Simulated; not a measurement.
# LuPt3: convergence with xc grid

Input of the first run (xc grid 1); the others differ in this setting and in those tied to it:

Contents of input.yaml:

```yaml
crystal:
  lattice:
    - [4.027, 0.0, 0.0]
    - [0.0, 4.027, 0.0]
    - [0.0, 0.0, 4.027]
  atoms:
    - { symbol: Pt, position: [0.497585, 0.501305, -0.003412] }
    - { symbol: Pt, position: [0.502631, -0.016617, 0.511605] }
    - { symbol: Pt, position: [-0.001401, 0.504116, 0.490066] }
    - { symbol: Lu, position: [0.019756, 0.008419, 0.0047] }
hamiltonian:
  xc: r2scan
  pseudopotentials: { kind: paw }
kpoints:
  mp_grid: { grid: [5, 5, 5] }
scf:
  occupations: { method: methfessel_paxton, width: 0.1 }
output:
  forces: true
  stress: true
  eigenvalues: true
basis:
  xc_grid: 1
```

Potentials or basis: built-in PAW.

The run is started by

```bash
$ dft run input.yaml --threads 2 --pin off --max-ram 5632MiB --backend cpu --events-out ev --progress --plain --runs-dir out
```

The cell isn't the ideal one: atoms moved at random, drawn with an rms of 0.05 Å.

Hardware: 2 threads of Intel(R) Xeon(R) 6975P-C (Granite Rapids) (shared host).

**Question.** The values tried are 1, 2, 3, 4, 5, loosest first. From which on does the largest force stay within 0.005 eV/Å of the tightest run that finished?

**Answer.** From 2 on.

```
xc grid  energy less the tightest run, at zero smearing (meV/atom)  largest force (eV/Å)  SCF cycles  CPU time (s)  peak memory (GiB)
      1                                                      -0.04                 1.003           9            19               0.52
      2                                                       0.00                 0.998           9            21               0.52
      3                                                       0.00                 0.997           9            20               0.54
      4                                                       0.00                 0.997           9            20               0.58
      5                                                       0.00                 0.997           9            22               0.68
```

Against the tightest run, the energy stays within 1 meV/atom from 1 on. The tightest run that finished is the yardstick and may itself not be fully converged.

Caveat, for the tightest run too: the PAW data sets come from PBE, with cores solved anew for the run's functional, which leaves a small shift of forces and pressure. Spin-orbit coupling is left out, which matters for the levels of Lu, Pt.
